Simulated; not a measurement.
# Fixed-spin-moment curve of TaCo₂

These are results of an electronic-structure code, DFT PBE, scalar-relativistic, plane waves, PAW, not measurements.

```cif
data_structure
_symmetry_space_group_name_H-M 'P 1'
_symmetry_Int_Tables_number 1
_cell_length_a 4.7447
_cell_length_b 4.7447
_cell_length_c 4.7447
_cell_angle_alpha 60.000
_cell_angle_beta 60.000
_cell_angle_gamma 60.000
_cell_volume 75.53
loop_
_atom_site_label
_atom_site_type_symbol
_atom_site_fract_x
_atom_site_fract_y
_atom_site_fract_z
_atom_site_occupancy
Ta1 Ta 0.50000 0.50000 0.50000 1
Ta2 Ta 0.75000 0.75000 0.75000 1
Co1 Co 0.12500 0.12500 0.12500 1
Co2 Co 0.62500 0.12500 0.12500 1
Co3 Co 0.12500 0.12500 0.62500 1
Co4 Co 0.12500 0.62500 0.12500 1
```

- plane-wave cutoff: 420 eV
- Γ-centred k-mesh: 10×10×10
- occupation rule: Gaussian smearing, 0.1 eV

The total moment of the cell is held at each value, at fixed atoms.

Site moments are spin moments in atom-centred spheres that scale with the neighbour distance.

| held moment (μB/cell) | E above lowest (meV/atom) | P (GPa) | site moments (μB) |
| --- | --- | --- | --- |
| 0.00 | 1.3 | 1.3 | none over 0.05 |
| 2.00 | 0.0 | 2.2 | Co +0.50 (×4) |
| 4.00 | 33.8 | 4.8 | Ta +0.10 (×2), Co +0.94 (×4) |
| 6.00 | 86.0 | 8.3 | Ta +0.28 (×2), Co +1.31 (×4) |
| 8.00 | 188.3 | 13.1 | Ta +0.51 (×2), Co +1.63 (×4) |
| 10.00 | 339.6 | 19.2 | Ta +0.71 (×2), Co +1.95 (×4) |
| 12.00 | 579.5 | 26.1 | Ta +0.96 (×2), Co +2.21 (×4) |
| 14.00 | 1064.7 | 35.2 | Ta +1.23 (×2), Co +2.41 (×4) |
| 16.00 | 1762.9 | 46.7 | Ta +1.61 (×2), Co +2.56 (×4) |

Cost: 9 runs of about 3.6 core-minutes in all, on Arm Neoverse V2 (shared hosts).